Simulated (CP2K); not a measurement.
TaP under changes of volume

One of the cells (15.788 Å³/atom); the others are scaled copies at fixed shape and fractional positions:

```
CELL_PARAMETERS angstrom
6.16259 0.00000 0.00000
4.36320 4.35201 0.00000
-5.26289 -2.17601 2.35467
ATOMIC_POSITIONS crystal
Ta 0.75000 0.25000 0.50000
Ta 0.00000 0.00000 0.00000
P 0.25000 0.75000 0.50000
P 0.50000 0.50000 0.00000
```

Measurements of this composition are mostly on another form, of space group No. 109.

```yaml
Program: CP2K 2026.2
Functional: PBE
Potentials_or_basis: POTENTIAL_UZH Ta GTH-PBE-q13, P GTH-PBE-q5; TZVP-MOLOPT-PBE-GTH basis
Density_cutoff: 6123 eV
k_mesh: 11 × 11 × 11
Occupations: fermi-dirac, width 0.05 eV
Spin: no spin polarisation
```

```tsv
volume (Å³/atom)	energy over the lowest point (meV/atom)	pressure (GPa)
14.841	?	?
15.156	151.29	27.4
15.472	102.65	22.1
15.788	64.06	17.2
16.104	34.62	12.8
16.419	13.51	8.8
16.735	0.00	5.1
```

Q: What does the run at 14.841 Å³/atom give?

A: Energy over the lowest point 210.98 meV/atom; pressure 33.3 GPa.

Worked out: A Birch-Murnaghan fit of order 3 (a polynomial in V^(-2/3)) to the other rows has its minimum at 17.22 Å³/atom, just outside them, with B0 = V·E''(V) = 167 GPa and B' = 3.9 at fixed shape and positions, which overstates the stiffness. It gives 210.72 meV/atom at 14.841 Å³/atom, against the run's 210.98, and -dE/dV = 33.2 GPa, against 33.3.

Energies are extrapolated to zero smearing.

Caveats: the basis of atomic orbitals isn't converged, which shifts pressures, moduli and gaps.

Run times: 7 timed runs behind this (PBE single point; inputs of 4 atoms) took 6.9 to 10 min of wall time each (median 7.8 min), on one thread of Intel Xeon at 2.7 GHz. Launch command: `OMP_NUM_THREADS=1 cp2k.psmp -i tap_eos.inp -o tap_eos.out`. The hosts were shared with other jobs, which can slow a run.
